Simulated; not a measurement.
Predict the output of the script below (the Python package of the program (0.2.0)).

`eos.py`
```python
import dft as az
import numpy as np

VECTORS = np.array([
    [4.376142, 0.0, 0.0],
    [0.0, 4.376142, 0.0],
    [0.0, 0.0, 5.785476],
])
SITES = [
    ('Ba', [0.0, 0.0, 0.0]),
    ('As', [0.5, 0.5, 0.724707]),
    ('As', [0.5, 0.5, 0.275293]),
    ('Pd', [0.5, 0.0, 0.5]),
    ('Pd', [0.0, 0.5, 0.5]),
]


def crystal_on(cell):
    crystal = az.Crystal(lattice=az.Lattice.of(cell))
    for symbol, position in SITES:
        crystal = crystal.atom(symbol, position)
    return crystal

volumes, energies = [], []
for scale in np.linspace(0.9, 1.1, 9):
    cell = VECTORS * scale ** (1 / 3)
    job = (
        crystal_on(cell).calculation()
        .functional('PBEsol')
        .occupations('Marzari-Vanderbilt', width=0.3)
        .scf(extra_bands=16, lower_state_search='off')
        .basis(500)
        .kpoints(5, 5, 4)
    )
    r = job.run(threads=1, backend='cpu').report
    volumes.append(abs(np.linalg.det(cell)) / len(SITES))
    energies.append(r['free_energy_ev'] / len(SITES))
    print(f'V = {volumes[-1]:8.4f} A^3/atom  F = {energies[-1]:.5f} eV/atom')

x = np.array(volumes) ** (-2 / 3)
poly = np.polynomial.Polynomial.fit(x, energies, 3).convert()
roots = poly.deriv().roots()
x0 = min((r.real for r in roots if abs(r.imag) < 1e-9 and poly.deriv(2)(r.real) > 0), key=lambda r: abs(r - x.mean()))
v0 = x0 ** -1.5
b0 = 4 / 9 * poly.deriv(2)(x0) * v0 ** (-7 / 3) * 160.21766
b1 = 4 + 2 / 3 * x0 * poly.deriv(3)(x0) / poly.deriv(2)(x0)
print(f'V0 = {v0:.4f} A^3/atom, B0 = {b0:.1f} GPa, dB/dP = {b1:.2f}')
```

`python eos.py` gives:
```text
V =  19.9432 A^3/atom  F = -5861.11687 eV/atom
V =  20.4972 A^3/atom  F = -5861.14326 eV/atom
V =  21.0511 A^3/atom  F = -5861.15838 eV/atom
V =  21.6051 A^3/atom  F = -5861.16378 eV/atom
V =  22.1591 A^3/atom  F = -5861.16082 eV/atom
V =  22.7131 A^3/atom  F = -5861.15065 eV/atom
V =  23.2670 A^3/atom  F = -5861.13428 eV/atom
V =  23.8210 A^3/atom  F = -5861.11257 eV/atom
V =  24.3750 A^3/atom  F = -5861.08628 eV/atom
V0 = 21.6729 A^3/atom, B0 = 92.7 GPa, dB/dP = 4.84
```

A third-order Birch-Murnaghan fit through the 9 points has its minimum at 21.67 Å³ an atom, 2.2 % below the typed cell, with a bulk modulus of 93 GPa and dB/dP = 4.8. From that minimum the energy rises by 47.0 meV an atom on the compressed side and 77.6 meV on the expanded side.

Reading the output:
- These settings explore the input space; cutoff and mesh may be short of convergence.
- Spin is left out of this run.
- Shape and fractional positions are held along the curve, so the bulk modulus is an upper value where they are free to relax.
- For a metal this k-point mesh is coarse: on a finer one energies can move by several to tens of meV an atom and pressures by half a GPa or more, differences at one mesh by less.
- This cell is a computed structure, which may not be the phase found in nature.
- Timing: 3 min on 1 thread of AMD EPYC 7R43 64-Core Processor (Zen 3), with other jobs on the host, peak memory 0.55 GiB.
